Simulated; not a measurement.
## Calculated ⁷³Ge NMR of the central transition for GeH4

Cell: a refined structure from the COD, its atoms then relaxed with PBE in this cell.

```yaml
crystal:
  lattice:
    - [4.53932, 0.00000, 0.00000]
    - [0.00000, 7.35565, 0.00000]
    - [0.00000, 0.00000, 8.15934]
  atoms:
    - { symbol: Ge, position: [0.34997, 0.49127, 0.35630] }
    - { symbol: Ge, position: [0.84997, 0.00873, 0.64370] }
    - { symbol: Ge, position: [0.65003, 0.99127, 0.14370] }
    - { symbol: Ge, position: [0.15003, 0.50873, 0.85630] }
    - { symbol: H, position: [0.11622, 0.63680, 0.32188] }
    - { symbol: H, position: [0.61622, 0.86320, 0.67812] }
    - { symbol: H, position: [0.88378, 0.13680, 0.17812] }
    - { symbol: H, position: [0.38378, 0.36320, 0.82188] }
    - { symbol: H, position: [0.19788, 0.31336, 0.40566] }
    - { symbol: H, position: [0.69788, 0.18664, 0.59434] }
    - { symbol: H, position: [0.80212, 0.81336, 0.09434] }
    - { symbol: H, position: [0.30212, 0.68664, 0.90566] }
    - { symbol: H, position: [0.53506, 0.45956, 0.20133] }
    - { symbol: H, position: [0.03506, 0.04044, 0.79867] }
    - { symbol: H, position: [0.46494, 0.95956, 0.29867] }
    - { symbol: H, position: [0.96494, 0.54044, 0.70133] }
    - { symbol: H, position: [0.55270, 0.55473, 0.49559] }
    - { symbol: H, position: [0.05270, 0.94527, 0.50441] }
    - { symbol: H, position: [0.44730, 0.05473, 0.00441] }
    - { symbol: H, position: [0.94730, 0.44527, 0.99559] }
```

Sites (sets of like atoms) are named by element and the number of their first atom in this list.

Computed with an electronic-structure code: DFT, PBE, plane waves and PAW, scalar-relativistic, 420 eV cutoff, Γ-centred 6×4×4 k-points, Fermi–Dirac smearing 0.02 eV.

⁷³Ge has I = 9/2 and Q = -196.0 mb (Pyykkö 2018); at 28.2 T its Larmor frequency is ν₀ = 42.0 MHz. Only the quadrupole interaction is simulated: positions count from each site's isotropic chemical shift, and J coupling is left out, as are shift anisotropy and dipolar coupling, which fast spinning averages.

**Question.** Give C_Q, η, the quadrupolar product P_Q = |C_Q|(1 + η²/3)^½, the second-order isotropic shift and the breadth of the pattern (fast magic-angle spinning) for each Ge site.

**Answer.** 

```json
{"site": "Ge", "first shell": "4 H at 1.53–1.54 Å", "C_Q (MHz)": "-1.95", "η": "0.70", "P_Q (MHz)": "2.11", "δ_QIS (ppm)": "-3.49", "breadth (kHz)": "0.337"}
```

δ_QIS = −(ν_Q²/30ν₀²)[I(I+1) − 3/4](1 + η²/3) × 10⁶ ppm with ν_Q = 3|C_Q|/[2I(2I−1)]; it falls as 1/B₀² in ppm, and the breadth as 1/B₀ in kHz.

Timing: a run of the calculation behind this (20 atoms in its input) took 82 s of wall time on one thread of Intel Xeon 6975P-C (Granite Rapids). Command: `dft run input.yaml --threads 1 --pin off --max-ram 2560MiB --backend cpu --events-out ev --progress --plain --runs-dir out`. The host was shared, so the time is rough. The program was a development build.
